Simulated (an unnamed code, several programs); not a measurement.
A 7-atom cell of CsLiWO4 (I-4) from a materials database, relaxed with r2SCAN in the unnamed code (plane waves, PAW): it is tetragonal, I-4 (No. 82); conventional cell a = 5.921 Å, c = 8.234 Å, 20.62 Å³ an atom. Around Cs lie 8 O at 3.18–3.42 Å; around Li lie 4 O at 1.91 Å; around W lie 4 O at 1.78 Å; around O lie 1 W at 1.78 Å and 1 Li at 1.91 Å and 2 Cs at 3.18–3.42 Å. The cell was then scaled with its shape and fractional coordinates held, which makes it stiffer than a relaxed compression. The values are computed, spin-unpolarised, and not measurements.

```
V (Å³/atom)  E (meV/atom)
     19.381         24.80
     20.619          0.00
     21.237          5.24
     21.856         20.01
```

(1) Pass a cubic E = c₀ + c₁u + c₂u² + c₃u³, with u = V − 20.773 Å³, through these points.

(2) Where is the minimum, and what bulk modulus follows?

(3) Predict the energy and the pressure at the withheld volume, 20.000 Å³.

Results:

(1) c₀ = 0.33, c₁ = +4.312, c₂ = 14.082, c₃ = -1.1825 (meV and Å³).

(2) dE/du = 0 at u = -0.150, so V₀ = 20.62 Å³. B = V₀ d²E/dV² = 20.62 × (2c₂ + 6c₃u) = 20.62 × 29.230 = 603 meV/Å³, and 1 meV/Å³ is 0.16022 GPa: 97 GPa. A third-order Birch-Murnaghan fit to all five points gives 20.62 Å³ and 96 GPa.

(3) With u = -0.773: E ≈ 5.96 meV and P = −dE/dV ≈ +3.14 GPa. The run gives 5.89 meV and, from its stress, +3.12 GPa.

Run times: 5 of the runs behind this (r2SCAN single point; inputs of 7 atoms) took 6.1 to 6.5 s of wall time each (median 6.2 s), on 2 threads of AMD EPYC 9R45 (Zen 5). Launch command: `dft run input.yaml --threads 2 --pin off --max-ram 3686MiB --backend cpu --events-out ev --progress --plain --runs-dir out`. The hosts were shared, so the times are rough. The unnamed code was a development build.
